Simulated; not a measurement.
## Bands of LuSb

```yaml
crystal:
  lattice:
    - [0.00000, 3.03933, 3.03933]
    - [3.03933, 0.00000, 3.03933]
    - [3.03933, 3.03933, 0.00000]
  atoms:
    - { symbol: Lu, position: [0.00000, 0.00000, 0.00000] }
    - { symbol: Sb, position: [0.50000, 0.50000, 0.50000] }
```

Atom numbers follow the list: Lu1, Sb2.

Structure from Materials Project entry mp-516 (possibly hypothetical), not relaxed further.

These are results of DFT, PBEsol, all-electron LAPW, Dirac equation with spin-orbit coupling, not measurements.

The runs use a Γ-centred 12×12×12 k mesh, Fermi–Dirac smearing of 0.03 eV, basis error target 1 meV/atom, no spin polarisation.

Points in fractions of the reciprocal vectors of this cell: Γ (0, 0, 0), X (0.5, 0, 0.5), U (0.625, 0.25, 0.625), K (0.375, 0.375, 0.75), L (0.5, 0.5, 0.5), W (0.5, 0.25, 0.75). The path joins them by straight lines in the order Γ–X–U–K–Γ–L–W–X; legs that retrace an earlier one aren't tabulated. Energies are in eV from the Fermi level.

Question: Metal or insulator at this level of theory?

Answer: No gap opens: metallic or semimetallic.

Question: Tabulate bands 55 to 61, counted from the lowest band of the run, along the path.

Answer: 
```tsv
k (1/Å)	point	band 55	band 56	band 57	band 58	band 59	band 60	band 61
0.00	Γ	1.13	1.13	1.13	1.13	1.14	1.14	1.14
0.21		-0.04	-0.04	0.35	0.35	0.96	0.96	1.97
0.41		-0.68	-0.68	-0.20	-0.20	0.45	0.45	2.23
0.62		-1.04	-1.04	-0.49	-0.49	-0.04	-0.04	2.51
0.83		-1.20	-1.20	-0.59	-0.59	-0.38	-0.38	2.20
1.03	X	-1.24	-1.24	-0.60	-0.60	-0.50	-0.50	1.59
1.11		-1.40	-1.40	-0.81	-0.81	-0.24	-0.24	1.72
1.18		-1.80	-1.80	-0.99	-0.99	0.03	0.03	2.05
1.25		-2.28	-2.28	-1.14	-1.14	0.28	0.28	2.48
1.33		-2.75	-2.75	-1.29	-1.29	0.55	0.55	2.88
1.40	U	-3.07	-3.07	-1.43	-1.43	0.86	0.86	3.17
1.53		-2.92	-2.92	-1.67	-1.67	1.25	1.25	3.06
1.65		-2.71	-2.71	-1.98	-1.98	1.81	1.81	2.68
1.78		-2.71	-2.71	-1.98	-1.98	1.81	1.81	2.68
1.91		-2.92	-2.92	-1.67	-1.67	1.25	1.25	3.06
2.03	K	-3.07	-3.07	-1.43	-1.43	0.86	0.86	3.17
2.25		-2.64	-2.64	-1.69	-1.69	2.02	2.02	2.86
2.47		-2.00	-2.00	-1.57	-1.57	2.21	2.21	2.87
2.69		-1.19	-1.19	-0.95	-0.95	1.67	1.67	2.37
2.91		-0.17	-0.17	0.07	0.07	1.32	1.32	1.68
3.13	Γ	1.13	1.13	1.13	1.13	1.14	1.14	1.14
3.31		0.08	0.08	0.28	0.28	1.37	1.37	1.43
3.49		-0.82	-0.82	-0.56	-0.56	1.65	1.65	1.80
3.67		-1.44	-1.44	-1.19	-1.19	1.94	1.94	2.34
3.84		-1.83	-1.83	-1.58	-1.58	2.41	2.41	2.94
4.02	L	-1.96	-1.96	-1.72	-1.72	3.01	3.01	3.25
4.17		-2.02	-2.02	-1.74	-1.74	2.82	2.82	2.96
4.32		-2.23	-2.23	-1.75	-1.75	2.40	2.40	2.71
4.46		-2.50	-2.50	-1.83	-1.83	2.01	2.01	2.60
4.61		-2.70	-2.70	-2.15	-2.15	1.98	1.98	2.54
4.75	W	-2.78	-2.78	-2.56	-2.56	2.22	2.22	2.55
4.86		-2.67	-2.67	-2.38	-2.38	1.86	1.86	2.31
4.96		-2.36	-2.36	-2.01	-2.01	1.21	1.21	2.24
5.06		-1.93	-1.93	-1.53	-1.53	0.55	0.55	2.10
5.17		-1.49	-1.49	-1.00	-1.00	-0.05	-0.05	1.81
5.27	X	-1.24	-1.24	-0.60	-0.60	-0.50	-0.50	1.59
```

Run time: the run behind this (2 atoms in its input) took 6.3 min of wall time on one thread (processor not recorded). Launch command: `dft run input.yaml --threads 1 --pin off --max-ram 2048MiB --backend cpu --events-out ev --progress --plain --runs-dir out`. The program was a development build.
